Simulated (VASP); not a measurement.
# HfS2 (P-3m1) in VASP: further runs, part 3 of 3

VASP 6.6.1.

## Step 6: Optical spectrum, PBE

Contents of INCAR:

```
SYSTEM = HfS2
PREC = Accurate ; ENCUT = 520
EDIFF = 1E-7 ; ISMEAR = 0
SIGMA = 0.02 ; LREAL = .FALSE.
LASPH = .TRUE. ; NELM = 100
ALGO = Normal ; ISIF = 2
LWAVE = .FALSE. ; LCHARG = .FALSE.
GGA = PE ; LOPTICS = .TRUE.
NBANDS = 43 ; NEDOS = 2000
CSHIFT = 0.1
```

Contents of KPOINTS:

```
regular mesh
0
G
  8 8 5
  0 0 0
```

Contents of POSCAR:

```
HfS2
1.0
    3.6396641800      0.0000000000      0.0000000000
   -1.8198320900      3.1520416411      0.0000000000
    0.0000000000      0.0000000000      6.0555624700
Hf S
1 2
Direct
    0.0000000000      0.0000000000      0.0000000000
    0.3333333333      0.6666666667      0.2360479500
    0.6666666667      0.3333333333      0.7639520500
```

Potentials or basis: VASP PAW PBE potentials, release 64 (Hf_pv, S).

Run with:

```
> cat potpaw_PBE.64/Hf_pv/POTCAR potpaw_PBE.64/S/POTCAR > POTCAR
> mpirun -np 1 vasp_std > vasp.out
```

OUTCAR:

```text
SYSTEM = HfS2
   PREC = Accurate
   ENCUT = 520
   EDIFF = 1E-7
   ISMEAR = 0
   LREAL = .FALSE.
   LASPH = .TRUE.
   NELM = 100
   ISIF = 2
   GGA = PE

 ion  position               nearest neighbor table
   1  0.000  0.000  0.000-   2 2.54   3 2.54   2 2.54   3 2.54   3 2.54   2 2.54
   2  0.333  0.667  0.236-   1 2.54   1 2.54   1 2.54
   3  0.667  0.333  0.764-   1 2.54   1 2.54   1 2.54
[... 974 lines left out ...]
     2.89002    -3.45288    -3.45288     6.00511     0.00000    -0.00000    -0.00000
     3.61253     3.62117     3.62117     6.59472     0.00000    -0.00000    -0.00000
[... 92 lines left out ...]
    70.80560     0.89543     0.89543     0.89544     0.00000     0.00000    -0.00000
    71.52811     0.89797     0.89797     0.89798     0.00000     0.00000    -0.00000

  frequency dependent IMAGINARY DIELECTRIC FUNCTION (independent particle, no local field effects) current-current
     E(ev)      X         Y         Z        XY        YZ        ZX
  --------------------------------------------------------------------------------------------------------------
     0.00000    54.52879    54.52879    33.38284     0.00000    -0.00000     0.00000
     0.72251     3.04062     3.04062     1.78679     0.00000    -0.00000     0.00000
     1.44501     2.41499     2.41499     1.22953     0.00000    -0.00000     0.00000
     2.16752    12.14430    12.14430     4.74822     0.00000     0.00000     0.00000
     2.89002     7.68896     7.68896     5.24404     0.00000     0.00000     0.00000
     3.61253     6.84226     6.84226     2.51809    -0.00000    -0.00000    -0.00000
[... 92 lines left out ...]
    70.80560     0.00006     0.00006     0.00006    -0.00000     0.00000    -0.00000
    71.52811     0.00006     0.00006     0.00006    -0.00000     0.00000    -0.00000

  frequency dependent      REAL DIELECTRIC FUNCTION (independent particle, no local field effects) current-current
     E(ev)        X           Y           Z          XY          YZ          ZX
  --------------------------------------------------------------------------------------------------------------
     0.00000    10.80951    10.80951     7.01474     0.00000    -0.00000     0.00000
     0.72251    11.34419    11.34419     7.21597     0.00000    -0.00000     0.00000
     1.44501    13.73089    13.73089     8.09986     0.00000    -0.00000     0.00000
     2.16752    18.24975    18.24975     7.98032     0.00000     0.00000    -0.00000
     2.89002    -3.98592    -3.98592     5.66791     0.00000    -0.00000    -0.00000
     3.61253     3.25366     3.25366     6.47478    -0.00000    -0.00000     0.00000
[... 92 lines left out ...]
    70.80560     0.89545     0.89545     0.89545     0.00000     0.00000    -0.00000
    71.52811     0.89799     0.89799     0.89800     0.00000     0.00000    -0.00000
```

OSZICAR:

```text
N       E                     dE             d eps       ncg     rms          rms(c)
DAV:   1     0.998641851670E+02    0.99864E+02   -0.89556E+03  3440   0.454E+02
DAV:   2    -0.192129359959E+02   -0.11908E+03   -0.11196E+03  4101   0.139E+02
DAV:   3    -0.246997545464E+02   -0.54868E+01   -0.54303E+01  4157   0.242E+01
DAV:   4    -0.247442587620E+02   -0.44504E-01   -0.44494E-01  4032   0.230E+00
DAV:   5    -0.247447242713E+02   -0.46551E-03   -0.46550E-03  4058   0.238E-01    0.493E+01
DAV:   6    -0.230066314675E+02    0.17381E+01   -0.19087E+00  3899   0.419E+00    0.363E+01
DAV:   7    -0.229818687489E+02    0.24763E-01   -0.69138E-01  3842   0.318E+00    0.368E+00
DAV:   8    -0.229130237166E+02    0.68845E-01   -0.18349E-01  3708   0.138E+00    0.146E+00
DAV:   9    -0.229095526398E+02    0.34711E-02   -0.13474E-02  3957   0.440E-01    0.707E-01
DAV:  10    -0.229096848722E+02   -0.13223E-03   -0.28286E-03  3883   0.149E-01    0.145E-01
DAV:  11    -0.229097259876E+02   -0.41115E-04   -0.12654E-04  3986   0.333E-02    0.211E-01
DAV:  12    -0.229097183955E+02    0.75922E-05   -0.28603E-05  3902   0.156E-02    0.269E-02
DAV:  13    -0.229097196737E+02   -0.12782E-05   -0.27727E-06  3853   0.568E-03    0.599E-03
DAV:  14    -0.229097195972E+02    0.76521E-07   -0.56322E-07  3885   0.231E-03
   1 F= -.22909720E+02 E0= -.22909720E+02  d E =-.667913E-11
 imaginary and real dielectric function
```

stdout:

```text
POSCAR found type information on POSCAR HfS
 POSCAR found :  2 types and       3 ions
 scaLAPACK will be used
 LDA part: xc-table for (Slater+PW92), standard interpolation
 POSCAR, INCAR and KPOINTS ok, starting setup
 FFT: planning ... GRIDC
 FFT: planning ... GRID_SOFT
 FFT: planning ... GRID
 WAVECAR not read
 entering main loop
 optical routines
 imaginary and real dielectric function
 recalculating local potential from charge density
 direction            1
 direction            2
 direction            3
```

It took 51 s on 1 thread of Intel Xeon 6975P-C (Granite Rapids), shared host; peak memory 0.29 GiB.

Results:

| Property | Result |
| --- | --- |
| Free energy | -22.9097 eV |
| Pressure | 1.3 GPa |
| Largest force | 0.149 eV/Å |
| Band gap on the k mesh | 1.22 eV, indirect (least direct gap 1.93 eV) |

Forces in eV/Å, atoms in the order of the input:
```
Hf   0.000  0.000  0.000
S    0.000  0.000  0.149
S    0.000  0.000 -0.149
```

Stress tensor (GPa, compression positive):
```
0.98 0.00 0.00
0.00 0.98 0.00
0.00 0.00 1.95
```

Levels at points of the mesh, in eV from the valence-band top:
```csv
k point,band 9,band 10,band 11,band 12,band 13,band 14
"(0.00, 0.00, 0.00)",-0.06,-0.03,-0.03,2.04,2.04,2.72
"(0.50, 0.00, 0.00)",-2.37,-1.74,-1.22,1.34,4.08,4.09
```

Dielectric function (mean over the directions given):
```tsv
energy (eV)	real part	imaginary part
0.29	9.64	0.05
0.94	10.35	0.19
1.59	12.78	0.73
2.31	17.31	10.70
2.96	0.49	6.51
3.61	4.61	5.21
4.33	4.97	3.64
4.99	6.80	4.80
5.71	4.81	9.37
6.36	1.72	8.37
7.01	0.73	6.66
7.73	-0.65	5.21
8.38	-0.08	4.96
9.03	-0.99	5.07
9.75	-1.28	4.38
10.40	-1.75	2.31
11.13	-1.09	2.00
11.78	-0.59	1.75
12.43	-0.32	2.27
13.15	-0.54	2.15
13.80	-0.99	1.95
14.45	-0.82	1.45
15.17	-0.87	1.16
15.82	-0.80	0.71
16.55	-0.56	0.64
17.20	-0.51	0.50
17.85	-0.27	0.33
18.57	-0.11	0.30
19.22	0.00	0.23
19.94	0.07	0.20
```

Caveat: spectra need much finer meshes, so this one isn't converged; independent-particle spectra lack excitons; spin-orbit coupling is left out, which moves the levels of the heavy elements; an odd mesh through Γ misses points on the zone boundary, where band edges often lie; this functional lacks dispersion, which binds the layers, so the pressure and a relaxed spacing across them are unreliable.

## Step 7: For comparison

An earlier run on the cell as given: functional PBEsol; potentials or basis VASP PAW PBE potentials, release 64 (Hf_pv, S); cutoff 520 eV; k mesh 8 × 8 × 5; occupations fermi-dirac, width 0.05 eV; no spin polarisation.

* Pressure: -1.9 GPa
* Largest force: 0.067 eV/Å
* Band gap on the k mesh: 1.13 eV, indirect (least direct gap 1.85 eV)

## Step 8: Overview

```csv
task,level,smearing,ladder,gap on the mesh (eV),pressure (GPa),largest force (eV/Å)
band structure,TPSS,fermi-dirac 0.05 eV,-,1.28,1.0,0.15
band structure,revTPSS,fermi-dirac 0.05 eV,-,1.24,-0.1,0.11
band structure,MS2,fermi-dirac 0.05 eV,-,1.40,-0.7,0.05
Born charges and dielectric tensor,PBE,gaussian 0.02 eV,-,1.22,-,-
optical spectrum,PBE,gaussian 0.02 eV,-,1.22,1.3,0.15
single point,PBEsol,fermi-dirac 0.05 eV,free,1.13,-1.9,0.07
```

Alike in all rows: potentials or basis VASP PAW PBE potentials, release 64 (Hf_pv, S); no spin polarisation; cell as given; k mesh 8 × 8 × 5; cutoff (eV) 520.

On the cell as given the gap runs from 1.13 eV (PBEsol) to 1.38 eV (MS2). The pressure there spans -1.9 GPa (PBEsol) to 1.3 GPa (PBE); a positive pressure means that this level wants a larger cell, a negative one a smaller.

Caveats: spin-orbit coupling is left out, which moves the levels of the heavy elements; this functional lacks dispersion, which binds the layers, so the pressure and a relaxed spacing across them are unreliable (some runs); the PAW data sets were made with another functional, which shifts forces and pressure a little (some runs); an odd mesh through Γ misses points on the zone boundary, where band edges often lie (some runs); spectra need much finer meshes, so this one isn't converged (some runs); independent-particle spectra lack excitons (some runs).

Absolute energies hang on the potentials; compare differences alone.

## Step 9: How close it comes

Step 2. A measured gap of HfS2 is 1.96 eV (indirect; quoted in “Stress-Tuned Optical Transitions in Layered 1T-MX2 (M=Hf, Zr, Sn; X=S, Se) Crystals”, 2022, pmc:9565717); the calculated 1.26 eV misses it by -0.70 eV. Spin-orbit coupling on Hf is left out. The value is that of TPSS, without temperature or zero-point motion. The cell is a database's relaxed one, not the measured one, which moves gaps too.

Step 3. Against the measured gap of HfS2, 1.96 eV (indirect; quoted in “Stress-Tuned Optical Transitions in Layered 1T-MX2 (M=Hf, Zr, Sn; X=S, Se) Crystals”, 2022, pmc:9565717), the calculated 1.22 eV is off by -0.74 eV. Spin-orbit coupling on Hf is left out. The value is that of revTPSS, without temperature or zero-point motion. The cell is a database's relaxed one, not the measured one, which moves gaps too.

Step 4. A measured gap of HfS2 is 1.96 eV (indirect; quoted in “Stress-Tuned Optical Transitions in Layered 1T-MX2 (M= Hf, Zr, Sn; X= S, Se) Crystals”, 2022, arxiv:2210.12074); the calculated 1.38 eV misses it by -0.58 eV. Spin-orbit coupling on Hf is left out. The value is that of MS2, without temperature or zero-point motion. The cell is a database's relaxed one, not the measured one, which moves gaps too.

Step 5. The gap isn't set beside the measured one, since this odd mesh misses points on the zone boundary.

Step 6. The gap isn't set beside the measured one, since this odd mesh misses points on the zone boundary.
